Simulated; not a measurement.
The following input was run with an electronic-structure code.

```yaml
crystal:
  lattice:
    - [0.0, 3.9230932434, 3.9230932434]
    - [3.9230932434, 0.0, 3.9230932434]
    - [3.9230932434, 3.9230932434, 0.0]
  atoms:
    - { symbol: "Y", position: [0.5, 0.5, 0.5] }
    - { symbol: "Y", position: [0.75, 0.75, 0.75] }
    - { symbol: Pt, position: [0.125, 0.125, 0.125] }
    - { symbol: Pt, position: [0.625, 0.125, 0.125] }
    - { symbol: Pt, position: [0.125, 0.125, 0.625] }
    - { symbol: Pt, position: [0.125, 0.625, 0.125] }
basis:
  ecutwfc: 420
kpoints:
  mp_grid: { grid: [8, 8, 8] }
hamiltonian:
  xc: pbe
scf:
  occupations: { method: gaussian, width: 0.1 }
output:
  forces: true
  stress: true
  eigenvalues: true
```

Command:
```bash
dft run input.yaml --threads 1 --pin off --max-ram 2560MiB --backend cpu --events-out ev --progress --plain --runs-dir out
```

Method: DFT PBE, scalar-relativistic, plane waves, PAW.

Part of what the program printed, abridged:

```
Pseudopotentials: kind: paw
Pseudopotential: Y, paw, valence charge 11, recommended cutoff 420 eV (normal)
Pseudopotential: Pt, paw, valence charge 18, recommended cutoff 420 eV (normal)
Functional definition: PBE
Crystal: 6 atoms, lattice volume = 120.758 Å³
Basis set: ecut = 420 eV, 2397 PW (Γ), exchange–correlation on 80×80×80 points (8 copies of the dense FFT grid, shifted against one another)
Bands: 57, of which v1, the nominal top of the filled ones, is band 47 counted from 1 (46 counted from 0)
Symmetry: 48 space group operations
Space group: Fd-3m (ITA 227), of the structure as read, at distance tolerance 4.9e-5 Å
k-points: 29 of 512
Initial density: superposition of atomic densities (neutral atoms: chi_scale 0, normalization atom), corrected by the library's trained network
Initial wavefunctions: pseudopotential atomic-orbital guess
Functional: x = pbe(κ = 0.804, μ = 0.21951497), c = pbe(β = 0.06672455)
SCF iter   1: F=—  HF=-57795.776893 eV  |F-HF|=—  |Δ(HF+E_count)|=         —  Δρ=2.87e-3  dr2=5.75e-3  ethr=1.77e-3  ⟨swp⟩=5.0  Hψ=5154  notcnv=0
SCF iter   2: F=—  HF=-57795.781451 eV  |F-HF|=—  |Δ(HF+E_count)|=   4.56e-3  Δρ=1.66e-3  dr2=2.58e-3  ethr=6.12e-6  ⟨swp⟩=2.3  Hψ=2736  notcnv=0
SCF iter   3: F=—  HF=-57795.781615 eV  |F-HF|=—  |Δ(HF+E_count)|=   1.65e-4  Δρ=2.94e-4  dr2=1.78e-4  ethr=2.75e-6  ⟨swp⟩=2.0  Hψ=2204  notcnv=0
SCF iter   4: F=—  HF=-57795.781601 eV  |F-HF|=—  |Δ(HF+E_count)|=   1.42e-5  Δρ=8.93e-5  dr2=6.08e-6  ethr=1.90e-7  ⟨swp⟩=2.1  Hψ=1880  notcnv=0
SCF iter   5: F=—  HF=-57795.781607 eV  |F-HF|=—  |Δ(HF+E_count)|=   6.04e-6  Δρ=2.03e-5  dr2=2.26e-7  ethr=6.47e-9  ⟨swp⟩=2.1  Hψ=2328  notcnv=0
SCF iter   6: F=-57795.781607 eV  HF=-57795.781607 eV  |F-HF|=4.15e-9  |Δ(HF+E_count)|=   1.13e-7  Δρ=4.75e-6  dr2=1.76e-8  ethr=1.06e-10  ⟨swp⟩=7.8  Hψ=5621  notcnv=0
SCF 1 converged in 6 iterations: F = -57795.781607 eV  dr2 = 1.76e-8
SCF converged after 6 iterations
Free energy (F): -57795.781607 eV
Harris-Foulkes:  -57795.781607 eV  (|F-HF|=4.15e-9)
Internal energy: -57795.763673 eV  (E = F + TS)
E sigma→0 (E₀):  -57795.772640 eV
Entropy (-TS):   -0.017934 eV (-2.989 meV/atom)
Fermi energy:    16.830556 eV
--- Per-component energies (eV) ---
  E_band       = -1060.658461
  E_kinetic    = 3152.729709
  E_local      = -9426.291908  (includes V_loc(G=0)·N_el)
  E_nonlocal   = 894.059238
  E_hartree    = 3594.344715
  E_xc         = -1394.352375
  E_vxc        = -1610.014460  (∫ρ·V_xc dr)
  E_paw        = -43465.198497  (= ΣΔE_a)
  E_vpaw       = -1259.842434  (= ΣTr[D̂ρ^β])
  E_aug_tail   = 0.000817  (compensation charges beyond the density's cutoff)
  E_ewald      = -11151.055371
  E_smearing   = -0.017934  (= −TS)
--- Forces (eV/Å), atoms counted from 1 ---
  atom   1  Y      0.00000000     0.00000000     0.00000000
  atom   2  Y      0.00000000     0.00000000     0.00000000
  atom   3  Pt     0.00000000     0.00000000     0.00000000
  atom   4  Pt     0.00000000     0.00000000     0.00000000
  atom   5  Pt     0.00000000     0.00000000     0.00000000
  atom   6  Pt     0.00000000     0.00000000     0.00000000
--- Stress (GPa, compression-positive) ---
       -8.220294       0.000000       0.000000
        0.000000      -8.220294       0.000000
        0.000000       0.000000      -8.220294
  P = ⅓ Tr σ = -8.2203 GPa (-82.203 kbar)
--- Band table (eV; the first three rows and the last of 29) ---
  k-point 0: bands = ["-81.4700", "-81.4480", "-81.4480", "-81.4480", "-35.9650", "-35.7535", "-35.7535", "-35.7535", "-35.6833", "-35.6833", "-35.5499", "-35.5499", "-35.5499", "-35.5395", "-35.5395", "-35.5395", "-26.2613", "-26.1788", "-6.3364", "-6.3364", "-6.3364", "-6.0838", "-6.0838", "-6.0838", "8.5081", "10.8846", "11.3228", "11.3228", "11.3228", "12.3921", "12.3921", "12.6018", "12.6018", "12.6018", "15.0239", "15.0239", "15.0239", "15.1203", "15.1203", "15.1203", "15.1960", "15.1960", "16.0167", "16.0167", "16.5301", "16.5301", "16.5301", "17.2579", "17.2579", "17.2579", "17.5060", "18.5992", "18.5992", "18.5992", "21.3218", "21.3218", "22.6062"]
  k-point 1: bands = ["-81.4694", "-81.4487", "-81.4480", "-81.4480", "-35.9557", "-35.7514", "-35.7493", "-35.7493", "-35.6811", "-35.6811", "-35.5551", "-35.5551", "-35.5514", "-35.5499", "-35.5408", "-35.5408", "-26.2589", "-26.1812", "-6.3399", "-6.3399", "-6.3343", "-6.0877", "-6.0799", "-6.0799", "8.6531", "10.9830", "11.3695", "11.3926", "11.3926", "12.4369", "12.4369", "12.5314", "12.6459", "12.6459", "14.8175", "14.8697", "14.8697", "14.9572", "14.9572", "15.1090", "15.1634", "15.1634", "16.0312", "16.0312", "16.2296", "16.5117", "16.5117", "16.9267", "17.2579", "17.5092", "17.5092", "18.5178", "18.5178", "19.0822", "21.2257", "21.2257", "22.7901"]
  k-point 2: bands = ["-81.4677", "-81.4503", "-81.4480", "-81.4480", "-35.9315", "-35.7441", "-35.7395", "-35.7395", "-35.6729", "-35.6729", "-35.5842", "-35.5723", "-35.5723", "-35.5499", "-35.5419", "-35.5419", "-26.2523", "-26.1875", "-6.3479", "-6.3479", "-6.3327", "-6.0933", "-6.0710", "-6.0710", "9.0520", "11.2160", "11.5414", "11.5683", "11.5683", "12.3611", "12.5654", "12.5654", "12.8026", "12.8026", "14.2784", "14.4736", "14.4736", "14.6002", "14.6002", "15.0693", "15.0820", "15.1463", "15.1463", "15.6786", "15.6786", "16.7976", "17.0001", "17.0001", "17.2577", "17.7491", "17.7491", "18.4105", "18.4105", "19.4701", "21.0708", "21.0708", "21.8991"]
  k-point 28: bands = ["-81.4590", "-81.4590", "-81.4480", "-81.4480", "-35.8111", "-35.8111", "-35.6929", "-35.6929", "-35.6482", "-35.6482", "-35.6343", "-35.6343", "-35.5773", "-35.5773", "-35.5699", "-35.5699", "-26.2197", "-26.2197", "-6.3915", "-6.3915", "-6.2116", "-6.2116", "-6.0308", "-6.0308", "10.9484", "10.9484", "12.2482", "12.2482", "12.5462", "12.5462", "12.6505", "12.6505", "13.0688", "13.0688", "13.3664", "13.3664", "13.6630", "13.6630", "13.9054", "13.9054", "14.6402", "14.6402", "14.7065", "14.7065", "15.7402", "15.7402", "16.6582", "16.6582", "18.2539", "18.2539", "18.4287", "18.4287", "19.7818", "19.7818", "20.4964", "20.4964", "20.6253"]
```

The run converged.

The run took 9.9 s on 1 thread of Intel(R) Xeon(R) Platinum 8488C (Sapphire Rapids) (shared host), peak memory 0.53 GiB.

Spin–orbit coupling is left out, which can shift energies with elements as heavy as these.